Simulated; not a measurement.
Space group Pm-3m (No. 221). a = 3.939 Å, b = 3.939 Å, c = 3.939 Å, α = 90.00°, β = 90.00°, γ = 90.00°
| atom | site | symmetry | x | y | z |
| --- | --- | --- | --- | --- | --- |
| Ba | 1a | m-3m | 0.0000 | 0.0000 | 0.0000 |
| Fe | 1b | m-3m | 0.5000 | 0.5000 | 0.5000 |
| O | 3c | 4/mm.m | 0.5000 | 0.5000 | 0.0000 |

Equation of state of this BaFeO3 structure (not necessarily the ground state), with shape and atoms relaxed at each volume where symmetry leaves them free. It has no gap at any of these volumes. The calculation used DFT r2SCAN, scalar-relativistic, plane waves, PAW.

Plane waves to 500 eV, a k mesh through Γ of 10×10×10 on the computed 5-atom cell and Gaussian smearing (0.10 eV); collinear spin.

```tsv
V (Å³/atom)	E − E(largest V) (meV/atom)	P (GPa)
10.759	54.35	24.99
11.125	6.10	17.46
11.492	-26.66	11.09
11.859	-45.04	5.18
12.226	-50.86	0.01
12.592	-45.66	-4.40
12.959	-31.18	-8.11
13.448	0.00	-12.00
```

**Question.** Fit a third-order Birch–Murnaghan equation to E(V).

**Answer.** V0 = 12.23 Å³/atom, B0 = 156 GPa, B0' = 3.6.

The state reached may not be the lowest one. Spin-orbit coupling is left out, which matters for the bands of heavy elements. The cell holds one magnetic atom, so it can only be ferromagnetic; an antiferromagnetic order may lie lower.

Symmetry holds off the tilts and polar distortions that many cubic perovskites undergo.

Cost: 8 runs of about 7.2 core-minutes in all, on Arm Neoverse V2 (shared hosts).